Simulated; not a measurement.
A 6-atom cell of HfNBr started from a crystallographic database, relaxed with r2SCAN+rVV10. The symmetry is Pmmn (No. 59, orthorhombic); conventional cell a = 3.559 Å, b = 4.099 Å, c = 8.638 Å, 21.00 Å³ an atom. Around Hf lie 4 N at 2.12–2.13 Å and 2 Br at 2.73 Å; around Br lie 2 Hf at 2.73 Å; around N lie 4 Hf at 2.12–2.13 Å.

The axes x, y and z are those of this cell:
```
Hf Br N
1.0
     3.55866    0.00000    0.00000
     0.00000    4.09875    0.00000
     0.00000    0.00000    8.63782
Hf Br N
2 2 2
Direct
  0.00000 0.50000 0.09986
  0.50000 0.00000 0.90014
  0.50000 0.50000 0.33953
  0.00000 0.00000 0.66047
  0.50000 0.50000 0.96464
  0.00000 0.00000 0.03536
```

Unstrained: The PBE gap is direct at Γ: 2.118 eV. The lowest empty level at Z lies only 0 meV higher, so the place of the conduction bottom isn't settled. With r2SCAN the gap is 2.523 eV and direct, at Γ. The lowest empty level at Z lies only 0 meV higher, so the place of the conduction bottom isn't settled. With HSE06 the gap is 3.233 eV and direct, at Γ. The lowest empty level at Z lies only 0 meV higher, so the place of the conduction bottom isn't settled. Meshes: PBE 8×6×4, r2SCAN 8×6×4, HSE06 4×4×2. Strains are changes of length per length. After each strain the atoms were relaxed again with r2SCAN+rVV10 in this cell and within any symmetry left, so distortions that break it or need a larger cell weren't tested; points keep the names that they have in the unstrained zone. The values are computed, spin-unpolarised, and not measurements.

Q: Estimate what isotropic +5.99 % on every length does to the gap.

A: PBE: the gap goes from 2.118 to 1.647 eV (-0.471 eV). r2SCAN: the gap goes from 2.523 to 2.034 eV (-0.489 eV). HSE06: the gap goes from 3.233 to 2.687 eV (-0.546 eV).

Q: For epitaxial -4.84 % in the xy plane, how far does the free direction move, and what happens to the gap?

A: The normal strain at zero normal stress is +4.07 %, 0.84 of the in-plane strain with the sign turned. PBE: the gap goes from 2.118 to 2.645 eV (+0.527 eV). r2SCAN: the gap goes from 2.523 to 3.058 eV (+0.535 eV). HSE06: the gap goes from 3.233 to 3.822 eV (+0.588 eV).

Q: Apply uniaxial -5.83 % along y, other directions held. How far does the gap move, against the unstrained cell?

A: PBE: the gap goes from 2.118 to 2.595 eV (+0.477 eV). r2SCAN: the gap goes from 2.523 to 3.027 eV (+0.504 eV). HSE06: the gap goes from 3.233 to 3.773 eV (+0.540 eV).

No spin-orbit coupling is included; it can move band edges with weight on the heavy atoms by tenths of an eV.

The meshes of the hybrids are coarse, so their gaps aren't converged to the digits shown.

Wall-clock times with 6 atoms in the input: PBE single point (4 runs), 5.7 to 9.3 s each; r2SCAN single point (4 runs), 14 to 19 s each; HSE06 single point (4 runs), 71 to 90 s each. They ran on 4 threads of Arm Neoverse V1. Launch command: `dft run input.yaml --threads 4 --pin off --max-ram 4608MiB --backend cpu --events-out ev --progress --plain --runs-dir out`. Each time covers all that its run computed. The hosts were shared with other jobs. The program was a development build.
